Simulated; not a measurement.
CdI2 (started from an entry of an open crystallographic database), relaxed with r2SCAN+rVV10, was run in a plane-wave code under altered settings. All numbers are computed, without spin polarisation but where a row says otherwise.

```
CELL_PARAMETERS angstrom
4.24836 0.00000 0.00000
-2.12418 3.67918 0.00000
0.00000 0.00000 6.88442
ATOMIC_POSITIONS crystal
Cd 0.00000 0.00000 0.00000
I 0.33333 0.66667 0.24956
I 0.66667 0.33333 0.75044
```

The base run's other keys:
```yaml
kpoints:
  mp_grid: { grid: [6, 6, 2] }
hamiltonian:
  xc: hse06
scf:
  occupations: { method: fixed }
  n_extra_bands: 4
```

It takes 15 iterations with 2093 plane waves at 420 eV and 14 k points, and leaves a mean stress of +0.80 GPa. The gap over this mesh is 3.346 eV. It ran on 4 threads of Arm Neoverse N1 (shared host).

Outcomes, with energy and stress as changes against the base:

| setting | outcome | ΔF (meV/atom) | Δ mean stress (GPa) | gap on the mesh (eV) | iterations | wall time |
| --- | --- | --- | --- | --- | --- | --- |
| PBE hybrid, exx coeff 0.15, unscreened | converged | – | +0.3 | 3.355 | 13 | 34 s |
| PBE hybrid, exx coeff 0.05, omega 0.2078 1/Å | converged | – | +0.6 | 2.564 | 10 | 33 s |
| PBE hybrid, exx coeff 0.4, omega 0.3 1/Å | converged | – | -0.3 | 3.639 | 17 | 42 s |
| scf.exx.ecutfock_ratio: 2 | converged | +0.4 | 0.0 | 3.346 | 15 | 43 s |
| PBE hybrid, exx coeff -0.2, omega 0.1 1/Å | refused | – | – | – | – | 0.04 s |
| scf.occupations: methfessel_paxton 0.2 | converged | 0.0 | 0.0 | 3.346 | 15 | 41 s |

A dash marks a value that wasn't obtained or can't be compared. Stress is positive in compression. The base took 40 s. The base's mesh is coarse for a hybrid, so its own values aren't converged.

- PBE hybrid, exx coeff 0.15, unscreened. That is 15 % exact exchange, at all ranges, against HSE06's 25 % screened at 0.208 1/Å. The mean stress moves by +0.3 GPa and the gap on the mesh by +0.010 eV (to 3.355). Totals of different functionals aren't comparable.
- PBE hybrid, exx coeff 0.05, omega 0.2078 1/Å. That is 5 % exact exchange, screened with ω = 0.2078 1/Å, against HSE06's 25 % screened at 0.208 1/Å. The mean stress moves by +0.6 GPa and the gap on the mesh by -0.782 eV (to 2.564). Totals of different functionals aren't comparable.
- PBE hybrid, exx coeff 0.4, omega 0.3 1/Å. That is 40 % exact exchange, screened with ω = 0.3 1/Å, against HSE06's 25 % screened at 0.208 1/Å. The mean stress moves by -0.3 GPa and the gap on the mesh by +0.294 eV (to 3.639). Totals of different functionals aren't comparable.
- PBE hybrid, exx coeff -0.2, omega 0.1 1/Å. The input is refused before any iteration. Error: invalid value for `hamiltonian.xc.exx.coeff`: must be finite and in (0, 1]; got -0.2

Within 1 meV an atom, 0.1 GPa and 0.005 eV of the base stay: scf.exx.ecutfock_ratio: 2; scf.occupations: methfessel_paxton 0.2.

No spin-orbit coupling is included; it can move band edges with weight on the heavy atoms by tenths of an eV.

The program warns that its thresholds are loose for a hybrid's stress.

The meshes of the hybrids are coarse, so their gaps aren't converged to the digits shown.
